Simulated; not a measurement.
Input of a run:

File input.yaml:

```yaml
crystal:
  lattice:
    - [2.1534146819, 1.2432745463, 3.5737473948]
    - [-2.1534146819, 1.2432745463, 3.5737473948]
    - [0.0, -2.4865490925, 3.5737473948]
  atoms:
    - { symbol: Sb, position: [0.5, 0.5, 0.5] }
    - { symbol: Sn, position: [0.0, 0.0, 0.0] }
hamiltonian:
  xc: r2scan
  pseudopotentials: { kind: paw_fr }
magnetization:
  noncollinear: true
  spin_orbit: true
kpoints:
  mp_grid: { grid: [6, 6, 6] }
  band_path:
    path:
      - [[0.0, 0.0, 0.0], [0.5, 0.0, 0.0], [0.5, 0.2473520975, -0.2473520975]]
      - [[0.7526479025, 0.5, 0.2473520975], [0.5, 0.5, 0.5], [0.0, 0.0, 0.0], [0.3736760487, 0.0, -0.3736760487]]
      - [[0.6263239513, 0.3736760487, 0.0], [0.5, 0.5, 0.0], [0.6263239513, 0.6263239513, 0.2473520975], [0.5, 0.5, 0.5]]
      - [[0.5, 0.0, 0.0], [0.7526479025, 0.3736760487, 0.3736760487]]
    npoints: 14
scf:
  occupations: { method: fermi_dirac, width: 0.05 }
  n_extra_bands: 6
output:
  forces: true
  stress: true
  eigenvalues: true
  fatbands: true
```

Potentials or basis: built-in PAW.

Command:

```bash
$ dft run input.yaml --threads 2 --pin off --max-ram 5632MiB --backend cpu --events-out ev --progress --plain --runs-dir out
```

Q: Predict the band gap on the k mesh.

A: None (metal or under the smearing width).

Q: Estimate the pressure.

A: 0.4 GPa.

Levels at the corners of the path, in eV from the Fermi level:
| point | band 25 | band 26 | band 27 | band 28 | band 29 | band 30 | band 31 | band 32 |
| --- | --- | --- | --- | --- | --- | --- | --- | --- |
| Γ | -1.29 | -1.29 | -0.58 | -0.58 | -0.46 | -0.46 | 4.46 | 4.46 |
| L | -0.38 | -0.38 | 0.09 | 0.09 | 0.85 | 0.85 | 1.25 | 1.25 |
| B1 | -4.38 | -4.38 | -4.30 | -4.30 | 1.18 | 1.18 | 2.05 | 2.05 |
| B | -4.38 | -4.38 | -4.30 | -4.30 | 1.18 | 1.18 | 2.05 | 2.05 |
| Z | -0.28 | -0.28 | 0.19 | 0.19 | 0.97 | 0.97 | 1.37 | 1.37 |
| Γ | -1.29 | -1.29 | -0.58 | -0.58 | -0.46 | -0.46 | 4.46 | 4.46 |
| X | -4.76 | -4.76 | -2.41 | -2.41 | -1.51 | -1.51 | 4.75 | 4.75 |
| Q | -4.76 | -4.76 | -2.41 | -2.41 | -1.51 | -1.51 | 4.75 | 4.75 |
| F | -5.26 | -5.26 | -3.17 | -3.17 | -2.74 | -2.74 | 3.03 | 3.03 |
| P1 | -4.79 | -4.79 | -2.32 | -2.32 | -1.50 | -1.50 | 4.78 | 4.78 |
| Z | -0.28 | -0.28 | 0.19 | 0.19 | 0.97 | 0.97 | 1.37 | 1.37 |
| L | -0.38 | -0.38 | 0.09 | 0.09 | 0.85 | 0.85 | 1.25 | 1.25 |
| P | -4.79 | -4.79 | -2.32 | -2.32 | -1.50 | -1.50 | 4.78 | 4.78 |

Caveat: the PAW data sets come from PBE, with cores solved anew for the run's functional, which leaves a small shift of forces and pressure.

The r2SCAN band structure with spin-orbit coupling behind this (2 atoms in its input) took 70 s (wall time) on 2 threads of Intel Xeon at 2.7 GHz, with a peak memory of 0.76 GiB. The host was shared, so the time is rough. The program was a development build.
